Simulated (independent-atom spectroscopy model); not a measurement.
# Sn₄Pt: calculated X-ray and electron spectroscopy data

Density 9.51 g/cm³ (from a cell in the Crystallography Open Database); formula mass 670 g/mol; mass fractions Sn 70.9 %, Pt 29.1 %.

**Photoelectron survey.** Peak areas are calculated for a homogeneous solid (computed cross sections, dipole angular factors, TPP-2M paths, tabulated binding energies of the elements, no chemical shifts). The TPP-2M gap parameter is set to 0, which shortens the paths if the solid is an insulator. Listed are full shells bound by more than 14 eV, with kinetic energy above 150 eV and area above 1 % of the strongest (a doublet is listed only if both partners pass the cuts on binding and kinetic energy, and then whole if its stronger partner passes 1 %); Auger lines and the 2s levels of N, O and F are left out, and shallow levels are bands in real solids.

Conditions: photon energy 1486.7 eV, 45° between source and analyser.

| binding energy (eV) | assignment | relative intensity |
| --- | --- | --- |
| 23.9 | Sn 4d5/2 | 14.3 |
| 24.9 | Sn 4d3/2 | 9.9 |
| 51.7 | Pt 5p3/2 | 2.2 |
| 65.3 | Pt 5p1/2 | 0.93 |
| 71.2 | Pt 4f7/2 | 19.6 |
| 74.5 | Pt 4f5/2 | 15.4 |
| 83.6 | Sn 4p | 21.8 |
| 137.1 | Sn 4s | 6.1 |
| 314.6 | Pt 4d5/2 | 21.9 |
| 331.6 | Pt 4d3/2 | 15.1 |
| 484.9 | Sn 3d5/2 | 100.0 |
| 493.2 | Sn 3d3/2 | 68.6 |
| 519.4 | Pt 4p3/2 | 9.5 |
| 609.1 | Pt 4p1/2 | 3.3 |
| 714.6 | Sn 3p3/2 | 51.1 |
| 725.4 | Pt 4s | 2.5 |
| 756.5 | Sn 3p1/2 | 24.1 |
| 884.7 | Sn 3s | 14.2 |

**X-ray optical constants.** With n = 1 − δ + iβ, δ and β are computed by summing Henke factors over the formula unit; they are rough near edges. The attenuation length counts photoabsorption alone, and no critical angle is given where β exceeds 0.3 δ.

```csv
hν (eV),δ,β,attenuation length (μm),critical angle (°)
91.84,6.802e-02,7.452e-02,0.0144,–
283,6.183e-03,3.227e-03,0.108,–
392.4,3.356e-03,1.913e-03,0.131,–
676.8,1.663e-03,1.663e-03,0.0877,–
1253.6,8.369e-04,3.280e-04,0.240,–
1486.7,6.078e-04,1.885e-04,0.352,–
3670,1.017e-04,1.695e-05,1.59,0.817
4620,6.890e-05,1.914e-05,1.12,0.673
6403.8,3.908e-05,6.100e-06,2.53,0.507
```

The total electron density is 2.38 per Å³.

**Electron mean free paths.** Computed with TPP-2M (inelastic) and free-atom Dirac partial waves (elastic, transport); the effective attenuation length for overlayers is L = λ(1 − 0.738 ω) with albedo ω = λ/(λ + λ_tr). The TPP-2M gap parameter is set to 0, which shortens the paths if the solid is an insulator. Both formulas are extrapolated above 2 keV.

TPP-2M valence count per formula unit: 26; free-electron plasmon energy 17.5 eV.

```tsv
energy (eV)	inelastic λ (nm)	elastic (nm)	transport (nm)	albedo	attenuation length (nm)
300	0.867	0.492	1.60	0.352	0.642
330	0.919	0.515	1.69	0.352	0.680
700	1.52	0.743	2.83	0.350	1.13
1200	2.27	0.967	4.88	0.317	1.74
3000	4.66	1.55	14.9	0.238	3.84
5000	7.06	2.05	29.9	0.191	6.07
7270	9.63	2.56	51.6	0.157	8.51
10000	12.6	3.10	82.0	0.133	11.4
```

**Electron-excited X-ray lines.** Line intensities are computed for a thin foil, without absorption or detector efficiency. Only a fixed set of main lines is modelled (Kα, Kβ; from Sc Lℓ, Lη, Lα, Lβ1-4,6,15, Lγ1-3; from Gd Mα and Mβ, which are rough), and Siegbahn partners within 80 eV are merged at their weighted mean. Lines under 0.5 % are left out.

Conditions: 60 keV beam, spectrum up to 10 keV.

```csv
energy (keV),assignment,relative intensity
2.050,"Pt Mα1,2",42.7
2.127,Pt Mβ,19.8
3.045,Sn Lℓ,3.7
3.272,Sn Lη,1.2
3.443,"Sn Lα1,2",100.0
3.663,Sn Lβ1,42.0
3.734,"Sn Lβ3,4",17.4
3.792,Sn Lβ6,0.76
3.905,"Sn Lβ2,15",11.8
4.132,Sn Lγ1,5.1
4.376,"Sn Lγ2,3",3.4
8.266,Pt Lℓ,0.98
9.362,Pt Lα2,2.0
9.443,Pt Lα1,17.8
```
